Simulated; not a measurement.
**Molecular dynamics of ZrO2**

input.yaml

```yaml
accuracy: low
crystal:
  lattice:
    - [-3.612, -3.612, 0.0]
    - [3.612, -3.612, 0.0]
    - [0.0, 0.0, 5.212]
  atoms:
    - { symbol: Zr, position: [0.5, 0.5, 0.0] }
    - { symbol: Zr, position: [0.0, 0.5, 0.5] }
    - { symbol: O, position: [0.25, 0.25, 0.201] }
    - { symbol: O, position: [0.25, 0.25, 0.701] }
    - { symbol: O, position: [0.25, 0.75, 0.299] }
    - { symbol: O, position: [0.25, 0.75, 0.799] }
    - { symbol: Zr, position: [0.0, 0.0, 0.0] }
    - { symbol: Zr, position: [0.5, 0.0, 0.5] }
    - { symbol: O, position: [0.75, 0.75, 0.201] }
    - { symbol: O, position: [0.75, 0.75, 0.701] }
    - { symbol: O, position: [0.75, 0.25, 0.299] }
    - { symbol: O, position: [0.75, 0.25, 0.799] }
basis:
  ecutwfc: 420.0
kpoints:
  mp_grid: { grid: [2, 2, 2] }
hamiltonian:
  xc: lda
  pseudopotentials: { kind: paw, paw: { folder: soft_1 } }
scf:
  occupations: { method: fermi_dirac, width: 0.17 }
  lower_state_search: "off"
md:
  timestep: 1
  n_steps: 600
  ensemble: nvt_langevin
  temperature: 300.0
  initial_velocities: maxwell_boltzmann
  seed: 611756
  friction: 0.02
  temperature_schedule: [{ n_steps: 600, end_temperature: 2000.0 }]
```

Command:

```bash
$ dft run input.yaml --threads 1 --pin off --max-ram 3072MiB --backend cpu --events-out ev --progress --plain --runs-dir out
```

It starts from an unrelaxed structure (largest force component 0.20 eV/Å).

Output, in part (step lines):

```
md step     0: t =     0.00 fs  T =   275.0 K (target 300.0 K)  F+E_penalty+E_count = -20774.17692002 eV  E_kin = 0.426558 eV  (9 SCF iters)
md step     1: t =     1.00 fs  T =   277.6 K (target 301.4 K)  F+E_penalty+E_count = -20774.17717813 eV  E_kin = 0.430655 eV  (7 SCF iters)
md step     2: t =     2.00 fs  T =   242.6 K (target 304.2 K)  F+E_penalty+E_count = -20774.17374141 eV  E_kin = 0.376330 eV  (7 SCF iters)
md step     3: t =     3.00 fs  T =   225.2 K (target 307.1 K)  F+E_penalty+E_count = -20774.16734378 eV  E_kin = 0.349257 eV  (7 SCF iters)
md step     4: t =     4.00 fs  T =   208.0 K (target 309.9 K)  F+E_penalty+E_count = -20774.15855229 eV  E_kin = 0.322606 eV  (7 SCF iters)
md step     5: t =     5.00 fs  T =   222.4 K (target 312.8 K)  F+E_penalty+E_count = -20774.14780251 eV  E_kin = 0.345039 eV  (5 SCF iters)
md step     6: t =     6.00 fs  T =   228.1 K (target 315.6 K)  F+E_penalty+E_count = -20774.13443718 eV  E_kin = 0.353879 eV  (5 SCF iters)
md step     7: t =     7.00 fs  T =   170.3 K (target 318.4 K)  F+E_penalty+E_count = -20774.12011923 eV  E_kin = 0.264170 eV  (4 SCF iters)
[... lines left out ...]
md step   599: t =   599.00 fs  T =  2044.6 K (target 1995.8 K)  F+E_penalty+E_count = -20771.55668961 eV  E_kin = 3.171389 eV  (6 SCF iters)
md step   600: t =   600.00 fs  T =  1986.9 K (target 1998.6 K)  F+E_penalty+E_count = -20771.54998543 eV  E_kin = 3.081939 eV  (7 SCF iters)
```

The steps, from the saved trajectory:

| time (fs) | T (K) | potential energy less start (eV) |
| --- | --- | --- |
| 0 | 275 | 0.000 |
| 20 | 146 | 0.156 |
| 40 | 289 | 0.244 |
| 60 | 301 | 0.419 |
| 80 | 406 | 0.410 |
| 100 | 610 | 0.549 |
| 120 | 678 | 0.596 |
| 140 | 448 | 0.729 |
| 160 | 437 | 0.615 |
| 180 | 368 | 1.003 |
| 200 | 588 | 0.920 |
| 220 | 889 | 0.825 |
| 240 | 876 | 1.435 |
| 260 | 981 | 1.111 |
| 280 | 923 | 1.365 |
| 300 | 1572 | 0.991 |
| 320 | 786 | 1.612 |
| 340 | 1214 | 1.314 |
| 360 | 838 | 1.828 |
| 380 | 1080 | 1.403 |
| 400 | 1516 | 1.341 |
| 420 | 1284 | 1.480 |
| 440 | 1281 | 1.552 |
| 460 | 1466 | 1.801 |
| 480 | 1626 | 1.934 |
| 500 | 1535 | 2.623 |
| 520 | 1913 | 2.470 |
| 540 | 1189 | 2.731 |
| 560 | 2333 | 2.405 |
| 580 | 1453 | 2.917 |
| 600 | 1987 | 2.627 |

All steps were run. The schedule's set-point averaged 1575 K over the second half and the system 1365 K. A run of 0.6 ps of so small a system gives no equilibrium averages. Limits of this set-up: coarse k mesh, PAW files made for another functional, low accuracy level.

Mean squared displacements from the first frame to the last, about the centre of mass: Zr 0.04 Å², O 0.35 Å².

Last frame:

```xyz
12
Lattice="-3.6120 -3.6120 0.0000 3.6120 -3.6120 0.0000 0.0000 0.0000 5.2120" Properties=species:S:1:pos:R:3
Zr 0.064 -3.363 -0.509
Zr 1.823 -1.626 2.322
O 0.371 -1.653 1.007
O -0.063 -1.254 3.564
O 2.129 -3.799 0.647
O 1.296 -3.291 3.185
Zr 0.146 0.367 -0.102
Zr -1.649 -1.546 2.528
O -0.400 -4.967 0.979
O -0.170 -5.160 3.695
O -1.865 -2.945 0.908
O -1.553 -3.392 3.411
```

Run time: 29 min on 1 thread of Arm Neoverse V1, with other jobs on the host, peak memory 0.46 GiB.
